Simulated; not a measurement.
Al:

```
Al
1.0
     2.82708    0.00000    0.00000
    -1.41354    2.44832    0.00000
     0.00000    0.00000    9.18599
Al
4
Direct
  0.66667 0.33333 0.75000
  0.00000 0.00000 0.50000
  0.33333 0.66667 0.25000
  0.00000 0.00000 0.00000
```

This isn't the form of Al at room conditions, which is fcc.

Base run:

- Program: an electronic-structure code
- Functional: LDA
- Potentials or basis: all-electron LAPW, scalar-relativistic
- Cutoff: 123 eV
- Density cutoff: 491 eV
- Basis error allowed: 0.002 eV/atom
- k mesh: 11 × 11 × 3
- Occupations: fermi-dirac, width 0.05 eV
- Spin: no spin polarisation

Its results: pressure 0.0 GPa.

After a change of settings the same cell gave: pressure 0.6 GPa. Which change was it?
A. functional from LDA to r2SCAN
B. functional from LDA to PBEsol
C. functional from LDA to PBEsol; basis error allowed from 0.002 eV/atom to 0.001 eV/atom

A.

Not every run made on this cell is shown here.

Run times: 4 timed runs behind this (inputs of 4 atoms) needed 3.2 to 11 s of wall time each, on 2 threads of AMD EPYC 7R43 (Zen 3). The hosts were shared with other jobs. The program was a development build.
